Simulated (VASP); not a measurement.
Write the native input for VASP 6.6.1 that does the following.

```
Task                   : single point
Functional             : PBE
Potentials or basis    : VASP PAW PBE potentials, release 64 (Ti_sv, B)
Cutoff                 : 520 eV
k mesh                 : 20 × 20 × 20
Occupations            : gaussian, width 0.15 eV
Spin                   : no spin polarisation
Dipole correction      : no
Further INCAR settings : ALGO = Fast; EDIFF = 1e-06; NBANDS = 14
```

The structure of TiB lies in POSCAR:

```
TiB
1.0
    0.0000000000      2.0694850000      2.0379700000
    2.0694850000      0.0000000000      2.0379700000
    2.0694850000      2.0694850000      0.0000000000
Ti B
1 1
Direct
    0.7500000000      0.7500000000      0.7500000000
    0.0000000000      0.0000000000      0.0000000000
```

The cell isn't the ideal one: strain -0.015 along x and y, -0.030 along z, atoms carried along.

One way to write it, as run:

INCAR

```
PREC = Accurate
ENCUT = 520
EDIFF = 1E-6
ISMEAR = 0
SIGMA = 0.15
LREAL = False
LASPH = True
NELM = 80
ALGO = Fast
ISIF = 2
LWAVE = False
LCHARG = False
GGA = PE
NBANDS = 14
```

KPOINTS

```
Automatic mesh
0
Gamma
  20 20 20
```

Potentials or basis: VASP PAW PBE potentials, release 64 (Ti_sv, B).

Run with:

```console
$ cat potpaw_PBE.64/Ti_sv/POTCAR potpaw_PBE.64/B/POTCAR > POTCAR
$ mpirun -np 1 vasp_std > vasp.out
```

It gave:

```yaml
Pressure: 148.0 GPa
Band_gap_on_the_k_mesh: none (metal or under the smearing width)
```

Caveat: the cell as given lies far from equilibrium; so large a pressure means that the cell lies far from this level's equilibrium, or that cutoff or potentials fall short.

Wall time 3 min on 1 thread of AMD EPYC 9R45 (Zen 5) (shared host), peak memory 0.24 GiB.
